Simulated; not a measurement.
Space group I-42d (No. 122). a = 6.042 Å, b = 6.042 Å, c = 9.703 Å, α = 90.00°, β = 90.00°, γ = 90.00°
```csv
atom,site,symmetry,x,y,z
Ge,4a,-4..,0.0000,0.5000,0.2500
Se,8d,.2.,0.2500,0.2650,0.3750
```

Equation of state of this GeSe₂ structure (not necessarily the ground state), with shape and atoms relaxed at each volume where symmetry leaves them free. All numbers below come from DFT PBE, scalar-relativistic, plane waves, PAW.

Plane waves to 420 eV, a k mesh through Γ of 6×6×6 on the computed 6-atom cell and Gaussian smearing (0.02 eV); no spin polarisation.

```csv
V (Å³/atom),E − E(largest V) (meV/atom),P (GPa),gap on mesh (eV)
27.750,2.13,1.04,1.43
28.636,-2.08,0.55,1.54
29.522,-3.62,0.00,1.63
30.407,-2.82,-0.36,1.69
31.293,0.00,-0.71,1.70
```

Problem. Fit a third-order Birch–Murnaghan equation to E(V).

Solution. V0 = 29.64 Å³/atom, B0 = 14 GPa, B0' = 3.6.

This form isn't the usual stable structure of the compound.

Cost: 8 of the runs behind this (inputs of 6 atoms) needed 36 to 69 s of wall time each (median 54 s), on 1 to 4 threads of Arm Neoverse V1 or Intel Xeon 6975P-C (Granite Rapids). The hosts were shared, so the times are rough. The program was a development build.
